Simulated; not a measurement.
## ¹⁷O NMR of the central transition in ZrO2

Cell: an entry of the Crystallography Open Database (COD), its atoms then relaxed with PBE in this cell.

Space group Pca2_1 (No. 29); a = 5.2600, b = 5.0680, c = 5.0770 Å.

```csv
site,Wyckoff,site symmetry,x,y,z
Zr,4a,1,0.9690,0.7329,0.7535
O5,4a,1,0.6315,0.9287,0.8894
O9,4a,1,0.7672,0.4610,0.0011
```

One atom of each set is listed.

Level of theory: DFT, PBE, plane waves and PAW, scalar-relativistic, 420 eV cutoff, Γ-centred 6×6×6 k-points, Fermi–Dirac smearing 0.02 eV.

¹⁷O has I = 5/2 and Q = -25.58 mb (Pyykkö 2018); at 16.4 T its Larmor frequency is ν₀ = 94.7 MHz. Only the quadrupole interaction is simulated: positions count from each site's isotropic chemical shift, and J coupling is left out, as are shift anisotropy and dipolar coupling, which fast spinning averages.

(1) What does the ¹⁷O spectrum (fast magic-angle spinning) show for each site?

Results:

(1) 

```tsv
site	first shell	C_Q (MHz)	η	P_Q (MHz)	δ_QIS (ppm)	breadth (kHz)
O5	3 Zr at 2.04–2.16 Å; also 1 Zr at 3.28 Å	1.57	0.65	1.67	-1.87	0.409
O9	4 Zr at 2.13–2.26 Å	-1.29	0.23	1.30	-1.13	0.244
```

δ_QIS = −(ν_Q²/30ν₀²)[I(I+1) − 3/4](1 + η²/3) × 10⁶ ppm with ν_Q = 3|C_Q|/[2I(2I−1)]; it falls as 1/B₀² in ppm, and the breadth as 1/B₀ in kHz.

At this cell the PBE pressure is 6 GPa, so with PBE the cell would grow if it were relaxed. Without spin–orbit coupling (the program notes it for Zr) the gradients can shift by some per cent, and by up to a factor of two, as the program warns.

The relaxation (6 steps) took 15 s of wall time (55 s of CPU time) and 0.89 GiB at its peak, on 4 threads of AMD EPYC 9R45 (Zen 5) (x86_64; 16 cores open to the job, memory cap 8.0 GiB, no GPU), a shared host with a load of 0.2 a core.
